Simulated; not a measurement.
The system is MnAu.

```xyz
2
Lattice="3.2078 0.0000 0.0000 0.0000 3.2078 0.0000 0.0000 0.0000 3.2078" Properties=species:S:1:pos:R:3 pbc="T T T"
Au    0.0000    0.0000    0.0000
Mn    1.6039    1.6039    1.6039
```

The cell comes from a database or a generator and needn't be the stable form of this composition.

Base run:

| Property | Result |
| --- | --- |
| Program | unnamed code |
| Functional | r2SCAN |
| Potentials or basis | all-electron LAPW, scalar-relativistic |
| Cutoff | 252 eV |
| Density cutoff | 1008 eV |
| Basis error allowed | 0.001 eV/atom |
| k mesh | 8 × 8 × 8 |
| Occupations | fermi-dirac, width 0.05 eV |
| Spin | collinear spin, ferromagnetic start |
| Starting moments | [0.0, 4.0] μB |

Its results: pressure 0.6 GPa; net moment 4.30 μB per cell; site moments Au +0.03; Mn +4.25 μB.

Problem. After a change of settings the same cell gave: pressure -11.7 GPa; net moment 3.96 μB per cell; site moments Au +0.07; Mn +3.83 μB. Which change was it?
A. functional from r2SCAN to PBEsol; potentials or basis from all-electron LAPW, scalar-relativistic to all-electron LAPW, non-relativistic
B. functional from r2SCAN to PBEsol
C. functional from r2SCAN to LDA
D. functional from r2SCAN to PBEsol; potentials or basis from all-electron LAPW, scalar-relativistic to all-electron LAPW, inner shells corrected to Dirac's equation

Solution. C.

Not every run made on this cell is shown here.

Run times: 11 timed runs behind this (inputs of 2 atoms) needed 6.5 to 26 s of wall time each (median 21 s), on 2 threads of various AMD EPYC and Arm Neoverse processors. Among them: PBEsol single point (2 runs), 6.5 to 13 s each; LDA band structure, 19 s; PBEsol band structure (3 runs), 15 to 23 s each; r2SCAN band structure, 26 s. The times give a sense of scale, and aren't a controlled comparison. The hosts were shared, and the program was a development build.
